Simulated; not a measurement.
## BaO: levels along high-symmetry lines

```
Ba O
1.0
     3.81863    0.00000    0.00000
    -1.90932    3.30703    0.00000
     0.00000    0.00000    6.65420
Ba O
2 2
Direct
  0.33333 0.66667 0.25000
  0.66667 0.33333 0.75000
  0.00000 0.00000 0.50000
  0.00000 0.00000 0.00000
```

Atoms are numbered in the order listed.

Structure from Materials Project entry mp-1008500 (possibly hypothetical), not relaxed further.

Spin–orbit coupling is left out, though it moves levels of the heavy atoms by tenths of an eV or more.

All numbers below come from DFT, r2SCAN, all-electron LAPW, scalar-relativistic.

Sampling and basis: a Γ-centred 7×7×4 k mesh, Fermi–Dirac smearing of 0.02 eV, basis error target 0.5 meV/atom, no spin polarisation.

Points in fractions of the reciprocal vectors of this cell: Γ (0, 0, 0), M (0.5, 0, 0), K (0.333, 0.333, 0), A (0, 0, 0.5), L (0.5, 0, 0.5), H (0.333, 0.333, 0.5). The path joins them by straight lines in the order Γ–M–K–Γ–A–L–H–A–L; legs that retrace an earlier one aren't tabulated. Energies are in eV from the top of the valence band.

Question: List the levels at H between -8 and 6 eV.

Answer: -1.79 (×2), -0.82 (×2), -0.07 (×2), 5.03 (×2), 5.82 (×2).

Question: List the levels at A between -8 and 6 eV.

Answer: -1.16 (×2), -0.94 (×4), 4.41 (×2).

Question: List the levels at M between -8 and 6 eV.

Answer: -1.94, -1.39, -1.09, -0.63, -0.26, -0.05, 2.88, 5.25, 5.41.

Question: What is the band gap?

Answer: 2.88 eV, indirect from Γ to M (0.5, 0, 0) (the direct gap is only 0.05 eV larger).

Cost: the run behind this (4 atoms in its input) took 44 s on one thread (processor not recorded). The program was a development build.
